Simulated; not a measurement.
# MnPt (P4/mmm): notebook, part 2 of 2

### 3 Band structure, RPBE, collinear spin, ferromagnetic start

Input file input.yaml:

```yaml
crystal:
  lattice:
    - [2.83, 0.0, 0.0]
    - [0.0, 2.83, 0.0]
    - [0.0, 0.0, 3.66]
  atoms:
    - { symbol: Pt, position: [0.5, 0.5, 0.5] }
    - { symbol: Mn, position: [0.0, 0.0, 0.0], spin: 4.0 }
hamiltonian:
  xc: rpbe
  pseudopotentials: { kind: paw }
magnetization:
  spin_polarized: true
kpoints:
  mp_grid: { grid: [9, 9, 7] }
  band_path:
    path:
      - [[0.0, 0.0, 0.0], [0.0, 0.5, 0.0], [0.5, 0.5, 0.0], [0.0, 0.0, 0.0], [0.0, 0.0, 0.5], [0.0, 0.5, 0.5], [0.5, 0.5, 0.5], [0.0, 0.0, 0.5]]
      - [[0.0, 0.5, 0.0], [0.0, 0.5, 0.5]]
      - [[0.5, 0.5, 0.0], [0.5, 0.5, 0.5]]
    npoints: 14
scf:
  occupations: { method: fermi_dirac, width: 0.05 }
  n_extra_bands: 6
output:
  forces: true
  stress: true
  eigenvalues: true
  fatbands: false
```

Potentials or basis: built-in PAW.

The run is started by

```bash
dft run input.yaml --threads 2 --pin off --max-ram 5632MiB --backend cpu --events-out ev --progress --plain --runs-dir out
```

Standard output:

```text
Warning: RAYON_NUM_THREADS=2 ignored (pool sized by the plan → 2); use --threads N
scf.n_extra_bands = 6 over 17 filled bands (N_el = 33.0): the run solves 23 bands
Engine: dft, x86_64-unknown-linux-gnu
Pseudopotentials: kind: paw
Pseudopotential: Pt, paw, valence charge 18, recommended cutoff 420 eV (normal), Pt.paw
Pseudopotential: Mn, paw, valence charge 15, recommended cutoff 420 eV (normal), Mn.paw
Functional definition: RPBE
  parameter kappa = 0.804
  parameter beta = 0.06672455060314922
  exchange = rpbe_x(kappa = kappa, mu = beta*pi^2/3)
  correlation = pbe_c(beta = beta)
Crystal: 2 atoms, lattice volume = 29.313 Å³
Basis set: ecut = 420 eV, 545 PW (Γ), exchange–correlation on 40×40×50 points (8 copies of the dense FFT grid, shifted against one another)
Bands: 23, of which v1, the nominal top of the filled ones, is band 17 counted from 1 (16 counted from 0)
Symmetry: 16 space group operations
Space group: P4/mmm (ITA 123), of the structure as read, at distance tolerance 3.1e-5 Å
Magnetic group: BNS 123.339 (UNI 999), of the structure as read, at distance tolerance 3.1e-5 Å
k-points: 60 of 567
Non-local potential: Pt, projectors of the file, l = 0: 3, l = 1: 2, l = 2: 2, l = 3: 1
Non-local potential: Mn, projectors of the file, l = 0: 3, l = 1: 2, l = 2: 3, l = 3: 1
PAW form: soft (Blöchl's): semilocal exchange-correlation on the pseudo side does not see the compensation charge
PAW frozen core: Pt, regenerated for the run's functional, and the local potential with it (the file was generated under x = pbe(κ = 0.804, μ = 0.2195149727645171), c = pbe(β = 0.06672455060314922))
PAW frozen core: Mn, regenerated for the run's functional, and the local potential with it (the file was generated under x = pbe(κ = 0.804, μ = 0.2195149727645171), c = pbe(β = 0.06672455060314922))
PAW one-centre angular grid: Pt, 590 points (default); XC on 64 Gauss nodes
PAW one-centre angular grid: Mn, 590 points (default); XC on 64 Gauss nodes
Initial density: superposition of atomic densities (chi_scale 0.1, normalization cell)
Starting moments: Σ|m| = 4 μB on 1 of 2 sites
Initial wavefunctions: pseudopotential atomic-orbital guess
Functional: x = rpbe, c = pbe(β = 0.06672455060314922)
SCF iter   1: F=—  HF=-16441.122513 eV  |F-HF|=—  |Δ(HF+E_count)|=         —  Δρ=6.16e-2 (↑4.01e-2 ↓6.16e-2)  dr2=3.84e0  dr2_m=6.55e-2  M=3.811 μB ∫|m|=3.862 μB  β_m=0.30  ethr=3.10e-3  ⟨swp⟩=4.5  Hψ=10128  notcnv=0
Mixer restart at iter 1: flushing history
preconditioner: auto → none  [metal: Δε(μ)=0.009 eV  Ē_g=8.935 eV  σ=0.050 eV  W_gap=0.05  n_scr=6 (ndim 8)  ℏωp=28.3 eV  f_vac=0.000  D(μ)=2.46/eV (n_scr^D=28)  sad-step TF]
SCF iter   2: F=—  HF=-16440.931082 eV  |F-HF|=—  |Δ(HF+E_count)|=   1.91e-1  Δρ=3.76e-2 (↑2.00e-2 ↓3.76e-2)  dr2=1.16e0  dr2_m=3.97e-2  M=4.000 μB ∫|m|=4.056 μB  β_m=0.47  ethr=3.10e-3  ⟨swp⟩=2.0  Hψ=4325  notcnv=0  defer=116
SCF iter   3: F=—  HF=-16440.988708 eV  |F-HF|=—  |Δ(HF+E_count)|=   5.76e-2  Δρ=1.39e-2 (↑1.39e-2 ↓1.10e-2)  dr2=1.77e-2  dr2_m=3.44e-2  M=4.214 μB ∫|m|=4.291 μB  β_m=0.72  ethr=3.10e-3  ⟨swp⟩=2.0  Hψ=4329  notcnv=0  defer=119
SCF iter   4: F=—  HF=-16441.013416 eV  |F-HF|=—  |Δ(HF+E_count)|=         —  Δρ=4.45e-3 (↑3.53e-3 ↓4.45e-3)  dr2=5.20e-3  dr2_m=3.01e-3  M=4.214 μB ∫|m|=4.311 μB  β_m=0.72  ethr=5.35e-5  ⟨swp⟩=2.0  Hψ=6082  notcnv=0  defer=145
Mixer restart at iter 4: flushing history
SCF iter   5: F=—  HF=-16441.018055 eV  |F-HF|=—  |Δ(HF+E_count)|=   4.64e-3  Δρ=3.60e-3 (↑3.60e-3 ↓2.37e-3)  dr2=1.31e-2  dr2_m=3.47e-4  M=4.219 μB ∫|m|=4.320 μB  β_m=0.58  ethr=1.58e-5  ⟨swp⟩=2.0  Hψ=5139  notcnv=0  defer=145
SCF iter   6: F=—  HF=-16441.015827 eV  |F-HF|=—  |Δ(HF+E_count)|=   2.23e-3  Δρ=2.37e-3 (↑2.37e-3 ↓1.48e-3)  dr2=2.25e-3  dr2_m=5.18e-4  M=4.220 μB ∫|m|=4.323 μB  β_m=0.56  ethr=1.58e-5  ⟨swp⟩=2.4  Hψ=4902  notcnv=0  defer=145
SCF iter   7: F=—  HF=-16441.016222 eV  |F-HF|=—  |Δ(HF+E_count)|=   3.95e-4  Δρ=9.41e-4 (↑6.81e-4 ↓9.41e-4)  dr2=4.93e-4  dr2_m=7.55e-5  M=4.212 μB ∫|m|=4.319 μB  β_m=0.45  ethr=6.81e-6  ⟨swp⟩=2.4  Hψ=4814  notcnv=0  defer=145
SCF iter   8: F=—  HF=-16441.016116 eV  |F-HF|=—  |Δ(HF+E_count)|=   1.06e-4  Δρ=3.40e-4 (↑2.30e-4 ↓3.40e-4)  dr2=2.88e-5  dr2_m=1.73e-5  M=4.215 μB ∫|m|=4.322 μB  β_m=0.73  ethr=1.50e-6  ⟨swp⟩=2.3  Hψ=3925  notcnv=0  defer=145
SCF iter   9: F=—  HF=-16441.016118 eV  |F-HF|=—  |Δ(HF+E_count)|=   2.31e-6  Δρ=1.07e-4 (↑1.07e-4 ↓3.13e-5)  dr2=4.09e-6  dr2_m=6.66e-7  M=4.215 μB ∫|m|=4.323 μB  β_m=0.69  ethr=8.72e-8  ⟨swp⟩=2.1  Hψ=3964  notcnv=0  defer=145
SCF iter  10: F=—  HF=-16441.016117 eV  |F-HF|=—  |Δ(HF+E_count)|=   7.85e-7  Δρ=2.28e-5 (↑2.28e-5 ↓7.25e-6)  dr2=2.77e-7  dr2_m=2.05e-8  M=4.215 μB ∫|m|=4.323 μB  β_m=0.72  ethr=1.24e-8  ⟨swp⟩=1.9  Hψ=3530  notcnv=0  defer=145
SCF iter  11: F=—  HF=-16441.016117 eV  |F-HF|=—  |Δ(HF+E_count)|=   2.62e-9  Δρ=2.78e-6 (↑2.78e-6 ↓1.86e-6)  dr2=6.80e-9  dr2_m=2.47e-10  M=4.215 μB ∫|m|=4.323 μB  β_m=0.83  ethr=8.39e-10  ⟨swp⟩=1.8  Hψ=3324  notcnv=0  defer=145
SCF iter  12: F=-16441.016117 eV  HF=-16441.016117 eV  |F-HF|=2.81e-9  |Δ(HF+E_count)|=   4.96e-9  Δρ=1.62e-6 (↑1.09e-6 ↓1.62e-6)  dr2=3.07e-9  dr2_m=5.67e-11  M=4.215 μB ∫|m|=4.323 μB  ethr=2.06e-11  ⟨swp⟩=4.8  Hψ=9202  notcnv=0
SCF 1 converged in 12 iterations: F = -16441.016117 eV  dr2 = 3.07e-9
NSCF: frozen V_eff on 129 k-points
SCF converged after 12 iterations
Magnetization: 4.2146 μB (18.6073 up, 14.3927 down)
Absolute magnetization: 4.3240 μB (∫|ρ↑−ρ↓|, with the PAW one-centre terms)
Spin contamination: 0.1072 ħ² per cell (⟨S²⟩ above its minimum at these occupations)
Per-site moments (μB) at R_I (Å): [(0.3627124840759207, 1.1185787683205417), (3.7836187759315427, 1.1185787683205417)]
Free energy (F): -16441.016117 eV
Harris-Foulkes:  -16441.016117 eV  (|F-HF|=2.81e-9)
Internal energy: -16441.005187 eV  (E = F + TS)
E sigma→0 (E₀):  -16441.010652 eV
Entropy (-TS):   -0.010931 eV (-5.465 meV/atom)
Fermi energy:    19.547898 eV
--- Per-component energies (eV) ---
  E_band       = -367.003908
  E_kinetic    = 939.653178
  E_local      = -3342.896384  (includes V_loc(G=0)·N_el)
  E_nonlocal   = 445.545572
  E_hartree    = 1314.903906
  E_xc         = -375.458760
  E_vxc        = -447.597871  (∫ρ·V_xc dr)
  E_paw        = -10776.120136  (= ΣΔE_a)
  E_vpaw       = -591.516667  (= ΣTr[D̂ρ^β])
  E_aug_tail   = 0.000187  (compensation charges beyond the density's cutoff)
  E_ewald      = -4646.545741
  E_core_change = -0.087009  (= ΣΔE_core)
  E_smearing   = -0.010931  (= −TS)
  E_closure    = 0.000000  (closes the sum)
  Σ components = -16441.016117   (vs F -16441.016117, Δ=0.00e0)
--- Forces (eV/Å), atoms counted from 1 ---
  atom   1  Pt     0.00000000     0.00000000     0.00000000
  atom   2  Mn    -0.00000000    -0.00000000     0.00000000
  max |Σ_I F_I| component: 6.92e-29 eV/Å
--- Stress (GPa, compression-positive) ---
       11.283735       0.000000       0.000000
        0.000000      11.283735       0.000000
        0.000000       0.000000       5.902245
  P = ⅓ Tr σ = 9.4899 GPa (94.899 kbar)
--- Band table (eV; the first three rows and the last of 120) ---
  k-point 0 ↑: bands = ["-78.9095", "-61.6554", "-33.1831", "-33.0962", "-33.0962", "-30.2975", "-30.2975", "-30.2863", "10.2513", "13.4866", "13.6720", "16.2413", "16.2413", "16.8719", "17.5219", "18.1529", "19.0836", "19.4066", "19.4066", "22.4575", "29.8068", "30.0060", "30.0060"]
  k-point 1 ↑: bands = ["-78.9094", "-61.6555", "-33.1829", "-33.0957", "-33.0957", "-30.2981", "-30.2981", "-30.2896", "10.5217", "13.6002", "13.7685", "16.3365", "16.3365", "16.7261", "17.5880", "18.0449", "19.0045", "19.1421", "19.1421", "21.2352", "30.5762", "30.5762", "31.3329"]
  k-point 2 ↑: bands = ["-78.9094", "-61.6554", "-33.1824", "-33.0945", "-33.0945", "-30.2994", "-30.2994", "-30.2970", "11.2666", "13.8567", "14.0255", "16.3602", "16.6209", "16.6209", "17.7559", "17.7720", "18.5126", "18.5126", "18.7913", "19.1130", "32.0937", "32.0937", "34.0623"]
  k-point 59 ↓: bands = ["-78.6548", "-57.4942", "-32.9771", "-32.9766", "-32.8565", "-26.2962", "-26.2960", "-26.2118", "14.2705", "15.0912", "15.1611", "17.3599", "18.5866", "18.7042", "18.8730", "20.2235", "21.7973", "22.6221", "25.5060", "27.1390", "27.1645", "28.3089", "29.1063"]
```

Run time: 4.2 s. Hardware: 2 threads of Intel Xeon Platinum 8488C (Sapphire Rapids), shared host; peak memory 0.43 GiB.

What came out:

- Free energy: -16441.0161 eV
- Pressure: 9.5 GPa
- Band gap on the k mesh: none (metal or under the smearing width)
- Net moment: 4.21 μB per cell
- Absolute moment: 4.32 μB per cell
- Site moments: Pt +0.36; Mn +3.78 μB

Stress tensor (GPa, compression positive):
```
11.28  0.00  0.00
 0.00 11.28  0.00
 0.00  0.00  5.90
```

Levels at the corners of the path, in eV from the Fermi level:
Spin up:
| point | band 14 | band 15 | band 16 | band 17 | band 18 | band 19 | band 20 | band 21 | band 22 | band 23 |
| --- | --- | --- | --- | --- | --- | --- | --- | --- | --- | --- |
| Γ | -2.68 | -2.03 | -1.39 | -0.46 | -0.14 | -0.14 | 2.91 | 10.26 | 10.46 | 10.46 |
| X | -3.01 | -2.65 | -2.19 | -1.77 | -1.72 | 0.19 | 1.37 | 10.81 | 10.85 | 12.35 |
| M | -0.91 | -0.45 | -0.01 | -0.01 | 0.08 | 1.05 | 1.05 | 6.61 | 9.39 | 11.31 |
| Γ | -2.68 | -2.03 | -1.39 | -0.46 | -0.14 | -0.14 | 2.91 | 10.26 | 10.46 | 10.46 |
| Z | -2.31 | -2.31 | -1.96 | -1.94 | -1.94 | -1.48 | -1.08 | 14.81 | 15.32 | 15.32 |
| R | -2.62 | -1.06 | -0.74 | -0.47 | -0.44 | -0.37 | -0.25 | 4.35 | 6.68 | 15.32 |
| A | -3.23 | -1.77 | -1.70 | -1.03 | 0.09 | 6.72 | 6.72 | 7.07 | 7.52 | 7.95 |
| Z | -2.31 | -2.31 | -1.96 | -1.94 | -1.94 | -1.48 | -1.08 | 14.81 | 15.32 | 15.32 |
| X | -3.01 | -2.65 | -2.19 | -1.77 | -1.72 | 0.19 | 1.37 | 10.81 | 10.85 | 12.35 |
| R | -2.62 | -1.06 | -0.74 | -0.47 | -0.44 | -0.37 | -0.25 | 4.35 | 6.68 | 15.32 |
| M | -0.91 | -0.45 | -0.01 | -0.01 | 0.08 | 1.05 | 1.05 | 6.61 | 9.39 | 11.31 |
| A | -3.23 | -1.77 | -1.70 | -1.03 | 0.09 | 6.72 | 6.72 | 7.07 | 7.52 | 7.95 |
Spin down:
```
point  band 12  band 13  band 14  band 15  band 16  band 17  band 18  band 19
    Γ    -2.30    -2.30    -1.05     0.59     1.78     2.60     2.71     2.71
    X    -3.11    -2.47    -1.55    -0.15     0.23     1.33     1.78     1.86
    M    -4.54     0.51     1.50     1.50     1.50     2.81     2.81     2.86
    Γ    -2.30    -2.30    -1.05     0.59     1.78     2.60     2.71     2.71
    Z    -2.13    -2.08    -2.08    -0.88    -0.17     1.48     1.48     1.65
    R    -2.39    -2.31    -0.30    -0.26     0.95     0.96     2.51     2.66
    A    -1.43    -1.41    -0.70    -0.70     0.52     2.22     3.19     7.17
    Z    -2.13    -2.08    -2.08    -0.88    -0.17     1.48     1.48     1.65
    X    -3.11    -2.47    -1.55    -0.15     0.23     1.33     1.78     1.86
    R    -2.39    -2.31    -0.30    -0.26     0.95     0.96     2.51     2.66
    M    -4.54     0.51     1.50     1.50     1.50     2.81     2.81     2.86
    A    -1.43    -1.41    -0.70    -0.70     0.52     2.22     3.19     7.17
```

Caveat: spin-orbit coupling is left out, which moves the levels of the heavy elements; the PAW data sets come from PBE, with cores solved anew for the run's functional, which leaves a small shift of forces and pressure.
